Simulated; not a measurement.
## LDA, PBE, PBEsol and r²SCAN on Zr

```
Zr
1.0
    -1.81000    1.81000    1.81000
     1.81000   -1.81000    1.81000
     1.81000    1.81000   -1.81000
Zr
1
Cartesian
  0.0000 0.0000 0.0000
```

The conventional cell has a = 3.620 Å, b = 3.620 Å, c = 3.620 Å, α = 90.00°, β = 90.00°, γ = 90.00°. Zr (atom 1) is surrounded by 8 Zr at 3.14 Å.

The geometry is COD entry 9008559, unchecked; take it as a test cell.

One fixed cell is solved with several functionals by all-electron LAPW, scalar-relativistically. A positive pressure means that the functional wants a larger cell.

Numerical set-up: a Γ-centred 16×16×16 k mesh, Fermi–Dirac smearing of 0.03 eV, basis error target 0.5 meV/atom, no spin polarisation.

One of the runs gave P (GPa) = -2.70, lowest level at Γ above −25 eV, from the valence-band top or, without a gap, the Fermi level (eV) = -5.68. Which setting was it?
A. PBE
B. r²SCAN
C. PBEsol
D. LDA

B. The full set:
```csv
setting,P (GPa),"lowest level at Γ above −25 eV, from the valence-band top or, without a gap, the Fermi level (eV)"
PBE,-3.13,-5.33
LDA,-9.53,-5.33
PBEsol,-6.78,-5.35
r²SCAN,-2.70,-5.68
```

Cost: 4 timed runs behind this took 11 to 14 s of wall time each, on one thread of Arm Neoverse V2 (where recorded). Some hosts were shared, and the program was a development build.
